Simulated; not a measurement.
# Convergence test, Hf3N2

Method: DFT r2SCAN, scalar-relativistic, plane waves, PAW.

```cif
data_structure
_symmetry_space_group_name_H-M 'P 1'
_symmetry_Int_Tables_number 1
_cell_length_a 8.1752
_cell_length_b 8.1752
_cell_length_c 8.1752
_cell_angle_alpha 22.488
_cell_angle_beta 22.488
_cell_angle_gamma 22.488
_cell_volume 70.11
loop_
_atom_site_label
_atom_site_type_symbol
_atom_site_fract_x
_atom_site_fract_y
_atom_site_fract_z
_atom_site_occupancy
Hf1 Hf 0.99907 0.99907 0.99907 1
Hf2 Hf 0.77692 0.77692 0.77692 1
Hf3 Hf 0.22289 0.22289 0.22289 1
N1 N 0.38752 0.38752 0.38752 1
N2 N 0.50250 0.50250 0.50250 1
```

| Property | Result |
| --- | --- |
| plane-wave cutoff | 500 eV |
| Γ-centred k-mesh | 6×6×6 |
| spin treatment | unpolarised |

The atoms are held and the smearing width on a coarse mesh is swept. Energies are extrapolated to zero smearing and count from the reference run, 12×12×12 Γ-centred mesh, Gaussian smearing 0.1 eV. The cell isn't necessarily relaxed at this level. Spin–orbit coupling is left out. Pressure is positive in compression.

| rule, width (eV) | ΔE (meV/atom) | ΔF, free energy (meV/atom) | P (GPa) | largest change of a force component (eV/Å) |
| --- | --- | --- | --- | --- |
| Gaussian 0.01 | -4.41 | -3.30 | -2.08 | 0.056 |
| Gaussian 0.05 | -4.55 | -3.75 | -2.06 | 0.062 |
| Gaussian 0.1 | -4.69 | -4.64 | -2.05 | 0.064 |
| Gaussian 0.2 | -4.70 | -7.83 | -2.09 | 0.079 |
| Gaussian 0.4 | ? | ? | ? | ? |

Question: Fill in the withheld rows.

Answer: The withheld rows:

| rule, width (eV) | ΔE (meV/atom) | ΔF, free energy (meV/atom) | P (GPa) | largest change of a force component (eV/Å) |
| --- | --- | --- | --- | --- |
| Gaussian 0.4 | -3.80 | -21.4 | -2.07 | 0.137 |

Cost: 5 runs of about 1.2 core-minutes in all, on Intel Xeon 6975P-C (Granite Rapids) (shared hosts).